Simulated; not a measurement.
LiO:

```
CELL_PARAMETERS angstrom
2.67161 0.00000 0.00000
0.00000 2.67161 0.00000
0.00000 0.00000 2.13188
ATOMIC_POSITIONS crystal
O 0.50000 0.50000 0.50000
Li 0.00000 0.00000 0.00000
```

The cell comes from a database or a generator and needn't be the stable form of this composition.

* Program: an electronic-structure code
* Task: single point
* Functional: PBEsol
* Potentials or basis: built-in PAW
* Cutoff: 420 eV (not typed: the program's choice for these potentials)
* k mesh: 10 × 10 × 12
* Occupations: fermi-dirac, width 0.05 eV
* Spin: no spin polarisation

On this cell: pressure -5.6 GPa; largest force under 0.003 eV/Å; band gap on the k mesh none (metal or under the smearing width).

The same run follows on a disturbed copy (atoms moved at random, drawn with an rms of 0.05 Å):

```
O Li
1.0
     2.67161    0.00000    0.00000
     0.00000    2.67161    0.00000
     0.00000    0.00000    2.13188
O Li
1 1
Direct
  0.50258 0.48700 0.49423
  0.01446 0.01639 0.98202
```

**Question.** What changes?

**Answer.** The energy (extrapolated to zero smearing) moves by +2.7 meV/atom; pressure -5.3 GPa; largest force 0.123 eV/Å; band gap on the k mesh none (metal or under the smearing width).

Forces on the atoms (eV/Å):
```
O    0.047  0.110 -0.026
Li  -0.047 -0.110  0.026
```

Stress tensor (GPa, compression positive):
```
-3.17  0.30 -0.06
 0.30 -3.32 -0.14
-0.06 -0.14 -9.38
```

Caveats: an odd number of electrons without spin polarisation forces a metal; a magnetic or distorted state may lie lower; the PAW data sets come from PBE, with cores solved anew for the run's functional, which leaves a small shift of forces and pressure.

Timing: of two timed runs behind this (PBEsol single point; inputs of 2 atoms), the shorter took 2.1 s of wall time and the longer 6.3 s, on one thread of Intel Xeon at 2.3 GHz. Launch command: `dft run input.yaml --threads 1 --pin off --max-ram 3584MiB --backend cpu --events-out ev --progress --plain --runs-dir out`. The hosts were shared, and the program was a development build.
